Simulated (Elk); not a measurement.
# NaI (Fm-3m) in Elk: a series of runs, part 2 of 2

Elk 11.2.3 (patched build). Earlier steps stand in the parts before.

### Step 3. Equation of state, PBEsol, 32.54 Å³/atom (volume scaled by 0.96)

elk.in reads:

```
tasks
  0

xctype
  22

rgkmax
  10.0

gmaxvr
  20.0

lmaxapw
  10

lmaxo
  8

nrmtscf
  1.5

nxlo
  2

lorbcnd
  .true.

nempty
  8

epspot
  1e-06

epsengy
  1e-05

maxscl
  120

stype
  3

swidth
  0.001837466

tforce
  .true.

sppath
  './'

avec
  0.00000000000 6.03325206966 6.03325206966
  6.03325206966 0.00000000000 6.03325206966
  6.03325206966 6.03325206966 0.00000000000

atoms
  2
  'I.in'
  1
  0.5000000000 0.5000000000 0.5000000000   0.000 0.000 0.000
  'Na.in'
  1
  0.0000000000 0.0000000000 0.0000000000   0.000 0.000 0.000

ngridk
  7 7 7
```

I.in reads:

```
 'I'                                        : spsymb
 'iodine'                                   : spname
  -53.0000                                  : spzn
   231332.6972                              : spmass
  0.274721E-06    2.6000    38.8784    600    : rminsp, rmt, rmaxsp, nrmt
  17                                        : nstsp
   1   0   1   2.00000  T                   : nsp, lsp, ksp, occsp, spcore
   2   0   1   2.00000  T
   2   1   1   2.00000  T
   2   1   2   4.00000  T
   3   0   1   2.00000  T
   3   1   1   2.00000  T
   3   1   2   4.00000  T
   3   2   2   4.00000  T
   3   2   3   6.00000  T
   4   0   1   2.00000  T
   4   1   1   2.00000  T
   4   1   2   4.00000  T
   4   2   2   4.00000  F
   4   2   3   6.00000  F
   5   0   1   2.00000  F
   5   1   1   2.00000  F
   5   1   2   3.00000  F
   1                                        : apword
    0.1500   0  F                           : apwe0, apwdm, apwve
   0                                        : nlx
   5                                        : nlorb
   0   2                                    : lorbl, lorbord
    0.1500   0  F                           : lorbe0, lorbdm, lorbve
    0.1500   1  F
   1   2                                    : lorbl, lorbord
    0.1500   0  F                           : lorbe0, lorbdm, lorbve
    0.1500   1  F
   2   2                                    : lorbl, lorbord
    0.1500   0  F                           : lorbe0, lorbdm, lorbve
    0.1500   1  F
   2   2                                    : lorbl, lorbord
    0.1500   0  F                           : lorbe0, lorbdm, lorbve
   -1.8184   0  T
   0   2                                    : lorbl, lorbord
    0.1500   0  F                           : lorbe0, lorbdm, lorbve
   -0.6456   0  T
```

Na.in reads:

```
 'Na'                                       : spsymb
 'sodium'                                   : spname
  -11.0000                                  : spzn
   41907.78703                              : spmass
  0.603023E-06    2.2000    58.8298    400    : rminsp, rmt, rmaxsp, nrmt
   5                                        : nstsp
   1   0   1   2.00000  T                   : nsp, lsp, ksp, occsp, spcore
   2   0   1   2.00000  F
   2   1   1   2.00000  F
   2   1   2   4.00000  F
   3   0   1   1.00000  F
   1                                        : apword
    0.1500   0  F                           : apwe0, apwdm, apwve
   0                                        : nlx
  5    : nlorb
   0   2                                    : lorbl, lorbord
    0.1500   0  F                           : lorbe0, lorbdm, lorbve
    0.1500   1  F
   1   2                                    : lorbl, lorbord
    0.1500   0  F                           : lorbe0, lorbdm, lorbve
    0.1500   1  F
   0   2                                    : lorbl, lorbord
    0.1500   0  F                           : lorbe0, lorbdm, lorbve
   -2.0701   0  T
   1   2                                    : lorbl, lorbord
    0.1500   0  F                           : lorbe0, lorbdm, lorbve
   -1.0571   0  T
   2   2
    0.3000   0  F
    0.3000   1  F
```

Potentials or basis: APW+lo converged.

Run with:

```bash
> OMP_NUM_THREADS=2 elk
```

Run time: 47 s. Hardware: 2 threads of Arm Neoverse V1, shared host; peak memory 0.26 GiB.

The run converged. Its results:

```
Free energy            : -198051.1141 eV
Band gap on the k mesh : 3.61 eV, direct
```

Caveat: spin-orbit coupling is left out, which moves the levels of the heavy elements; some core charge leaks from the spheres.

### Step 4. Equation of state, PBEsol, 33.22 Å³/atom (volume scaled by 0.98)

Changes to elk.in since step 3:

```diff
@@ -52,5 +52,5 @@
 avec
-  0.00000000000 6.03325206966 6.03325206966
-  6.03325206966 0.00000000000 6.03325206966
-  6.03325206966 6.03325206966 0.00000000000
+  0.00000000000 6.07486201969 6.07486201969
+  6.07486201969 0.00000000000 6.07486201969
+  6.07486201969 6.07486201969 0.00000000000
```

I.in is that of step 3.

Na.in is that of step 3.

Run with:

```bash
> OMP_NUM_THREADS=2 elk
```

Wall time 48 s (2 threads of Arm Neoverse V1, shared host); peak memory 0.26 GiB.

It converged, with:

* Free energy: -198051.1139 eV
* Band gap on the k mesh: 3.56 eV, direct

Caveat: spin-orbit coupling is left out, which moves the levels of the heavy elements; some core charge leaks from the spheres.

### Step 5. Equation of state, PBEsol, 33.90 Å³/atom

Changes to elk.in since step 4:

```diff
@@ -52,5 +52,5 @@
 avec
-  0.00000000000 6.07486201969 6.07486201969
-  6.07486201969 0.00000000000 6.07486201969
-  6.07486201969 6.07486201969 0.00000000000
+  0.00000000000 6.11590962974 6.11590962974
+  6.11590962974 0.00000000000 6.11590962974
+  6.11590962974 6.11590962974 0.00000000000
```

I.in is that of step 4.

Na.in is that of step 4.

Run with:

```bash
> OMP_NUM_THREADS=2 elk
```

Wall time 49 s (2 threads of Arm Neoverse V1, shared host); peak memory 0.26 GiB.

It converged, with:

- Free energy: -198051.1109 eV
- Band gap on the k mesh: 3.51 eV, direct

Caveat: spin-orbit coupling is left out, which moves the levels of the heavy elements; some core charge leaks from the spheres.

### Step 6. Equation of state, PBEsol, 34.58 Å³/atom (volume scaled by 1.02)

Changes to elk.in since step 5:

```diff
@@ -52,5 +52,5 @@
 avec
-  0.00000000000 6.11590962974 6.11590962974
-  6.11590962974 0.00000000000 6.11590962974
-  6.11590962974 6.11590962974 0.00000000000
+  0.00000000000 6.15641352287 6.15641352287
+  6.15641352287 0.00000000000 6.15641352287
+  6.15641352287 6.15641352287 0.00000000000
```

I.in is that of step 5.

Na.in is that of step 5.

Potentials or basis: APW+lo converged.

Run with:

```bash
> OMP_NUM_THREADS=2 elk
```

Run time: 50 s. Hardware: 2 threads of Arm Neoverse V1, shared host; peak memory 0.27 GiB.

The run converged. Its results:

```yaml
Free_energy: -198051.1054 eV
Band_gap_on_the_k_mesh: 3.46 eV, direct
```

Caveat: spin-orbit coupling is left out, which moves the levels of the heavy elements; some core charge leaks from the spheres.

### Step 7. Equation of state, PBEsol, 35.25 Å³/atom (volume scaled by 1.04)

Changes to elk.in since step 6:

```diff
@@ -52,5 +52,5 @@
 avec
-  0.00000000000 6.15641352287 6.15641352287
-  6.15641352287 0.00000000000 6.15641352287
-  6.15641352287 6.15641352287 0.00000000000
+  0.00000000000 6.19639135424 6.19639135424
+  6.19639135424 0.00000000000 6.19639135424
+  6.19639135424 6.19639135424 0.00000000000
```

I.in is that of step 6.

Na.in is that of step 6.

Run with:

```bash
> OMP_NUM_THREADS=2 elk
```

It took 52 s on 2 threads of Arm Neoverse V1, shared host; peak memory 0.27 GiB.

Results (log left out):

```yaml
Free_energy: -198051.0978 eV
Band_gap_on_the_k_mesh: 3.41 eV, direct
```

Caveat: spin-orbit coupling is left out, which moves the levels of the heavy elements; some core charge leaks from the spheres.

### Step 8. Equation of state, PBEsol, 35.93 Å³/atom (volume scaled by 1.06)

Changes to elk.in since step 7:

```diff
@@ -52,5 +52,5 @@
 avec
-  0.00000000000 6.19639135424 6.19639135424
-  6.19639135424 0.00000000000 6.19639135424
-  6.19639135424 6.19639135424 0.00000000000
+  0.00000000000 6.23585987928 6.23585987928
+  6.23585987928 0.00000000000 6.23585987928
+  6.23585987928 6.23585987928 0.00000000000
```

I.in is that of step 7.

Na.in is that of step 7.

Run with:

```bash
> OMP_NUM_THREADS=2 elk
```

Wall time 54 s (2 threads of Arm Neoverse V1, shared host); peak memory 0.28 GiB.

The run converged. Its results:

```
Free energy            : -198051.0882 eV
Band gap on the k mesh : 3.37 eV, direct
```

Caveat: spin-orbit coupling is left out, which moves the levels of the heavy elements; some core charge leaks from the spheres.

### Step 9. Equation of state, PBEsol

Potentials or basis: APW+lo converged.

This step only gathers the single runs of the series.

Results:

```
Equilibrium volume                      : 32.83 Å³/atom
Bulk modulus                            : 17.0 GPa
Pressure derivative of the bulk modulus : 4.8
```

Energy against volume, from the lowest point:
```csv
volume (Å³/atom),energy (meV/atom)
31.865,1.47
32.543,0.00
33.221,0.10
33.899,1.59
34.577,4.34
35.255,8.14
35.933,12.94
```

Spin-orbit coupling is left out, which matters for the levels of I.
